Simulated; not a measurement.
**TiHg: atoms shaken at random, then relaxed with the cell**

The calculation used an electronic-structure code, DFT, PBEsol, PAW with the program's default frozen-core files, scalar-relativistic.

Command: `dft run input.yaml --threads 1 --pin off --max-ram 2048MiB --backend cpu --events-out ev --progress --plain --runs-dir out` The run took about 79 s on 1 thread of a shared machine.

```yaml
crystal:
  lattice:
    - [3.009, 0.0, 0.0]
    - [0.0, 3.009, 0.0]
    - [0.0, 0.0, 4.041]
  atoms:
    - { symbol: Ti, position: [0.50063144, 0.47582109, 0.49901038] }
    - { symbol: Hg, position: [0.00756183, 0.00529115, 0.00049438] }
kpoints:
  mp_grid: { grid: [7, 7, 6] }
scf:
  occupations: { method: fermi_dirac, width: 0.05 }
hamiltonian:
  xc: pbesol
  pseudopotentials: { kind: paw }
output:
  forces: true
  stress: true
  efg: { contact_densities: true }
  write_density: true
  write_potential: true
  elf: true
  volumetric_format: npy
relax:
  f_tol: 0.01
  max_steps: 80
  cell: {}
```

No spin–orbit coupling, which matters for the heavy atoms here.

The geometry is COD entry 1522697, unchecked; take it as a test cell. The listed cell was then made from it by scaling, straining or moving an atom.

The cutoff is 420 eV; energies and pressures of the walk include the program's estimate of the Pulay term. The PAW files were made with PBE; their cores are remade for this functional.

Each frame lists the cell vectors (Å), then Cartesian positions (Å) and forces (eV/Å). Free energies count from the first step, -16142.1742 eV.

The walk took 6 evaluations in all; steps that aren't listed are left out.

Step 1: E = 0.0 meV, P = -2.64 GPa

```
cell 3.0090 0.0000 0.0000 0.0000 3.0090 0.0000 0.0000 0.0000 4.0410
Ti    1.5064    1.4317    2.0165     0.060   0.254   0.028
Hg    0.0228    0.0159    0.0020    -0.060  -0.254  -0.028
```

Step 2:

```
cell 2.9346 -0.0028 -0.0002 -0.0028 2.9355 -0.0010 -0.0003 -0.0014 3.9840
Ti    1.4842    1.4671    1.9926
Hg    0.0057   -0.0569   -0.0032
```

Step 3: E = -20.8 meV, P = -0.11 GPa

```
cell 2.9744 -0.0001 0.0000 -0.0001 2.9755 0.0002 0.0000 0.0002 4.0365
Ti    1.4974    1.4523    2.0168     0.013   0.046   0.006
Hg    0.0142   -0.0207   -0.0004    -0.013  -0.046  -0.006
```

Step 4: E = -21.5 meV, P = 0.00 GPa

```
cell 2.9656 0.0000 0.0000 0.0000 2.9663 -0.0001 0.0000 -0.0001 4.0559
Ti    1.4949    1.4551    2.0269     0.000   0.000   0.000
Hg    0.0121   -0.0280   -0.0010     0.000   0.000   0.000
```

Question: Give the energy and forces of step 2.

Answer: E = +7.3 meV, P = 5.45 GPa, step rejected
```
Ti    1.4842    1.4671    1.9926    -0.050  -0.221  -0.029
Hg    0.0057   -0.0569   -0.0032     0.050   0.221   0.029
```

Question: How does the relaxation end?

Answer: It converges, with a = 2.963 Å, b = 2.961 Å, c = 4.065 Å, α = 90.00°, β = 90.00°, γ = 90.00° for the cell as listed; within 0.05 Å it has space group P4/mmm; smaller departures are within what the tolerances leave open. The last solve (on a basis chosen afresh for the final cell, so its energy is not quite comparable) gives E = -21.4 meV, P = 0.01 GPa:
```
cell 2.9635 0.0000 0.0000 0.0000 2.9611 0.0000 0.0000 0.0000 4.0655
Ti    1.4939    1.4526    2.0317     0.000   0.000   0.000
Hg    0.0121   -0.0280   -0.0010     0.000   0.000   0.000
```
